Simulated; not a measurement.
This session for a phonon calculation by linear response of NbRu₃, space group Pm-3m with the program through its Python package holds a mistake.

The cells in order, each with its output:

```python
from pathlib import Path

import dft as az
from ase import Atoms
import numpy as np
```

```python
atoms = Atoms(
    ['Nb', 'Ru', 'Ru', 'Ru'],
    scaled_positions=[
        (0.0, 0.0, 0.0),
        (0.0, 0.5, 0.5),
        (0.5, 0.0, 0.5),
        (0.5, 0.5, 0.0),
    ],
    cell=[
        (3.88, 0.0, 0.0),
        (0.0, 3.88, 0.0),
        (0.0, 0.0, 3.88),
    ],
    pbc=True,
)
structure = az.Crystal.from_ase(atoms)
```

```python
structure.resolved().sites[-1]
```

    Site(symbol='Ru', position=(0.5, 0.5, 0.0), moment=None, axis=None, held=None, saved=None)

```python
model = (
    structure.calculation()
    .functional('LDA')
    .basis(420)
    .occupations('cold', width=0.15)
    .scf(nbands=100)
    .kpoints(8, 8, 8)
    .phonons('dfpt')
)
res = model.run(threads=1, backend='cpu', runs_dir='runs')
ph = res.phonons

print('Gamma modes (1/cm):', ' '.join(f'{w:.1f}' for w in ph.gamma_omega_inv_cm))
print('in meV:', ' '.join(f'{w * 0.1239842:.2f}' for w in ph.gamma_omega_inv_cm))
```

    Traceback (most recent call last):
      File "<cell 4>", line 6, in <module>
        .scf(nbands=100)
         ~~~^^^^^^^^^^^^
    TypeError: ScfStep.scf() got an unexpected keyword argument 'nbands'

Find the fault and give the corrected session.

The fault: the step has no keyword nbands; its name for that setting is extra_bands, and without it the default holds. The change:

```diff
--- before
+++ after
@@
     .occupations('cold', width=0.15)
-    .scf(nbands=100)
     .kpoints(8, 8, 8)
```

The cells in order, each with its output:

(earlier cells as before)

In [4]:
```python
model = (
    structure.calculation()
    .functional('LDA')
    .basis(420)
    .occupations('cold', width=0.15)
    .kpoints(8, 8, 8)
    .phonons('dfpt')
)
res = model.run(threads=1, backend='cpu', runs_dir='runs')
ph = res.phonons

print('Gamma modes (1/cm):', ' '.join(f'{w:.1f}' for w in ph.gamma_omega_inv_cm))
print('in meV:', ' '.join(f'{w * 0.1239842:.2f}' for w in ph.gamma_omega_inv_cm))
```
```text
Gamma modes (1/cm): 0.0 0.0 0.0 135.2 135.2 135.2 139.5 139.5 139.5 191.1 191.1 191.1
in meV: 0.00 0.00 0.00 16.76 16.76 16.76 17.29 17.29 17.29 23.69 23.69 23.69
```

Notes:
- The cell isn't relaxed first, so the values belong to this volume.
- The mesh is modest for a metal, so energies can be off by several to tens of meV an atom and pressures by half a GPa or more; differences at equal mesh fare better.
- The starting cell is as deposited in a crystallographic database; the results hold for this polymorph, which needn't be the stable one.
- The structure is taken as given; imaginary modes can come from an unrelaxed or unstable start. Phonons of metals also depend on mesh and smearing.
- Hardware and time: 95 s on 1 thread of Arm Neoverse V2, on a shared host, peak memory 1.1 GiB.
